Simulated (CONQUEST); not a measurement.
BaO:

```
Ba O
1.0
     3.88909    0.00000    0.00000
     0.00000    3.88909    0.00000
     0.00000    0.00000    5.50000
Ba O
2 2
Direct
  0.00000 0.00000 0.00000
  0.50000 0.50000 0.50000
  0.00000 0.00000 0.50000
  0.50000 0.50000 0.00000
```

```yaml
Program: CONQUEST 1.3
Task: single point
Functional: PBE
Potentials_or_basis: PseudoDojo NC PBE, DZP, grid cutoff 150 Ha
k_mesh: 7 × 7 × 5
Occupations: fermi-dirac, width 0.05 eV
Spin: no spin polarisation
```

On this cell: pressure 5.0 GPa; largest force zero by symmetry; band gap on the k mesh 1.84 eV.

The same run follows on a disturbed copy (atoms moved at random, drawn with an rms of 0.05 Å):

```
Ba O
1.0
     3.88909    0.00000    0.00000
     0.00000    3.88909    0.00000
     0.00000    0.00000    5.50000
Ba O
2 2
Direct
  0.00507 0.98866 0.99908
  0.50507 0.48866 0.49908
  0.00796 0.99855 0.50477
  0.50796 0.49855 0.00477
```

**Question.** What changes?

**Answer.** The energy moves by +0.9 meV/atom; pressure 4.9 GPa; largest force 0.064 eV/Å; band gap on the k mesh 1.86 eV.

Forces on the atoms (eV/Å):
```
Ba   0.006  0.048  0.041
Ba   0.006  0.048  0.041
O   -0.030 -0.043 -0.026
O   -0.030 -0.043 -0.026
```

The forces don't sum to zero, so they hold noise of the program's grid.

Caveats: the box holds several primitive cells, so bands are folded and the points are those of the box's own zone; spin-orbit coupling is left out, which moves the levels of the heavy elements; an odd mesh through Γ misses points on the zone boundary, where band edges often lie; the basis of atomic orbitals isn't converged, which shifts pressures, moduli and gaps; the run breaks the cell's symmetry a little (some runs).

Of two timed runs behind this (PBE single point), the shorter needed 78 s of wall time and the longer 79 s, on one thread of AMD EPYC 9R45 (Zen 5). Launch command: `Conquest`. The hosts were shared with other jobs.
